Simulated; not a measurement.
## Optical constants of Au

Method: DFT PBE, scalar-relativistic, plane waves, PAW. Settings: 420 eV plane-wave cutoff, Γ-centred 16×16×10 mesh, Fermi-Dirac smearing of 0.15 eV. No spin polarisation.

The cell, relaxed at this level:
```xyz
2
Lattice="1.4582 -2.5259 0.0000 1.4582 2.5259 0.0000 0.0000 0.0000 4.8893" Properties=species:S:1:pos:R:3 pbc="T T T"
Au    1.4582   -0.8418    1.2223
Au    1.4582    0.8418    3.6670
```

In a metal these results depend on the k mesh and the smearing. Spin–orbit coupling is left out, which matters for heavy elements.

Independent-particle response (no local fields, no excitons) on a 24×24×14 mesh, broadened by 0.1 eV; the Drude term is undamped and its weight carries the smearing above, which sets much of it in a semimetal. The run couldn't bound its error over part or most of this range, so small peaks and near ties are unsure. Light polarised along z. ε₁ lacks the small share of bands above those solved.

(1) Tabulate ε₁ and ε₂ against photon energy.

(2) Where is the highest local maximum of ε₂ between 0.3 and 12 eV?

Results:

(1)
```
E (eV)        ε₁    ε₂
   0.1  -7365.19  0.00
   0.6   -195.34  0.01
   1.1    -50.40  0.10
   1.6    -15.41  1.57
   2.1     -4.42  8.00
   2.6     -3.01  9.60
   3.1     -3.34  8.53
   3.6     -2.58  6.47
   4.1     -1.65  5.66
   4.6     -1.07  4.70
   5.1     -0.21  3.99
   5.6      0.84  3.75
   6.1      1.57  4.34
   6.6      1.13  4.95
   7.1      0.62  4.96
   7.6     -0.34  5.13
   8.1     -0.81  3.38
   8.6      0.32  3.04
   9.1      0.29  3.45
   9.6      0.05  3.20
  10.1     -0.05  2.92
  10.6      0.12  2.51
  11.1      0.30  2.30
  11.6      0.56  2.26
```

(2) At 2.7 eV, where ε₂ = 9.6.

This form isn't the element's structure at ambient conditions.